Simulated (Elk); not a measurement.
## DyZn in Elk: the effect of starting spin order

The system is DyZn.

```
CELL_PARAMETERS angstrom
3.54501 0.00000 0.00000
0.00000 3.54501 0.00000
0.00000 0.00000 3.54501
ATOMIC_POSITIONS crystal
Dy 0.00000 0.00000 0.00000
Zn 0.50000 0.50000 0.50000
```

The cell comes from a database or a generator and needn't be the stable form of this composition.

Alike in all runs:

```yaml
Program: Elk 11.2.3 (patched build)
Task: single point
Functional: PBE
Potentials_or_basis: APW+lo
rgkmax: 8
k_mesh: 5 × 5 × 5
Occupations: fermi-dirac, width 0.05 eV
```

```csv
starting spin order,spin,seed fields in the spheres,energy over the lowest run (meV/atom),final net moment (μB),final largest site moment (μB)
no spin,no spin polarisation,-,?,?,?
fm,"collinear spin, ferromagnetic start","[5.0, 0.0] a.u.",0.0,4.79,4.69
"ferromagnetic start, larger moments","collinear spin, ferromagnetic start","[6.5, 0.0] a.u.",0.0,4.79,4.69
```

Q: What does the run with starting spin order no spin give?

A: Energy over the lowest run 1788.0 meV/atom; final net moment 0.00 μB; final largest site moment 0.00 μB.

Caveats: no other magnetic states were tried (some runs); the magnetic or orbital state may not be the lowest (some runs).

Timing: 3 timed runs behind this (PBE single point; inputs of 2 atoms) took 20 s to 3 min of wall time each, on 2 threads of Intel Xeon at 2.5 GHz (Skylake/Cascade Lake). Launch command: `OMP_NUM_THREADS=2 elk`. The hosts were shared, so the times are rough.
